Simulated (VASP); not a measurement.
# Optical spectrum of independent particles for 7 compounds in the rock-salt structure

PBE, independent-particle dielectric function, VASP 6.6.1. Cutoff, mesh and other numerical settings are chosen for each system.

| System | k mesh | ε at zero frequency, electronic | Direct gap on the mesh (eV) |
|---|---|---|---|
| LiH | 8 × 8 × 8 | 4.40 | 3.01 |
| NaH | 8 × 8 × 8 | 3.14 | 4.54 |
| AlN | 8 × 8 × 8 | 5.35 | 5.40 |
| YN | 12 × 12 × 12 | 16.40 | 0.56 |
| MgO | 26 × 26 × 26 | 3.17 | 4.85 |
| CaO | 8 × 8 × 8 | 3.88 | 4.01 |
| SrO | 8 × 8 × 8 | 3.92 | 3.35 |

Limits: The pull between electron and hole is left out; the onset follows the functional's gap, which semilocal functionals make too small; the meshes are coarse for spectra: peaks stand apart that denser ones merge, and ε at zero frequency can come out too high, most of all with small gaps; not each of these compounds or elements is stable in this structure.

## Input for SrO

INCAR:
```
ALGO = Normal
CSHIFT = 0.1
EDIFF = 1E-7
ENCUT = 460
GGA = PE
ISMEAR = 0
KPAR = 4
LASPH = T
LCHARG = F
LOPTICS = T
LWAVE = T
NBANDS = 24
NEDOS = 2000
PREC = Accurate
SIGMA = 0.02
```

KPOINTS:
```
k-points
0
Gamma
  8 8 8
```

POSCAR:
```
SrO
1.0
    0.0000000000      2.5663000000      2.5663000000
    2.5663000000      0.0000000000      2.5663000000
    2.5663000000      2.5663000000      0.0000000000
Sr O
1 1
Direct
    0.5000000000      0.5000000000      0.5000000000
    0.0000000000      0.0000000000      0.0000000000
```

Commands:
```
cat potpaw_PBE.64/Sr_sv/POTCAR potpaw_PBE.64/O/POTCAR > POTCAR
mpirun -np 4 vasp_std > vasp.out
```

Run times: 7 timed runs behind this (inputs of 2 atoms) took 3.1 to 19 s of wall time each (median 7.3 s), on 4 MPI ranks of various AMD EPYC and Intel Xeon processors. The hosts were shared with other jobs.
